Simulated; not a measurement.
# Notes on YbMg$_{2}$Sb$_{2}$

```yaml
crystal:
  lattice:
    - [4.67688, 0.00000, 0.00000]
    - [-2.33844, 4.05030, 0.00000]
    - [0.00000, 0.00000, 7.58359]
  atoms:
    - { symbol: Sb, position: [0.66670, 0.33330, 0.24529] }
    - { symbol: Sb, position: [0.33330, 0.66670, 0.75471] }
    - { symbol: Yb, position: [0.00000, 0.00000, 0.00000] }
    - { symbol: Mg, position: [0.66670, 0.33330, 0.63170] }
    - { symbol: Mg, position: [0.33330, 0.66670, 0.36830] }
```

The numbers come from plane-wave PAW DFT: r2SCAN, with U_eff = 2.73 eV on Yb f (all-electron-ortho-atomic projectors), no spin polarisation, 500 eV, 6×6×3 Γ-centred k points, fermi-dirac occupations (width 0.1 eV). Nothing was relaxed.

(1) Are the atoms at rest?

(2) Metal or insulator? Give the gap.

(3) What does the stress say?

(4) What do density and ELF say about some of the short contacts?

Origin: a database entry at a rescaled volume. Caveats: no spin polarisation, so a magnetic state may lie lower; no spin-orbit coupling, which can shift this gap by tenths of an eV.

## Answers

(1) Nearly at rest: the largest force is 0.014 eV/Å.

(2) The gap is 0.70 eV, indirect (the least direct gap found is 1.09 eV).

(3) The pressure is -0.9 GPa (compression positive), so with the atoms held at these fractions the cell would first shrink.

(4) Sb–Mg at 2.86 Å: least valence density 0.17 e/Å³ and ELF 0.10 there, a closed-shell (ionic or weak) contact. Sb–Yb at 3.28 Å: least valence density 0.14 e/Å³ and ELF 0.14 there. Mg–Mg at 3.36 Å: least valence density 0.09 e/Å³ and ELF 0.34 there. Both are smooth PAW fields, read partly inside the augmentation spheres.

The run behind this (5 atoms in its input) took 77 s (wall time) on one thread (processor not recorded). The program was a development build.
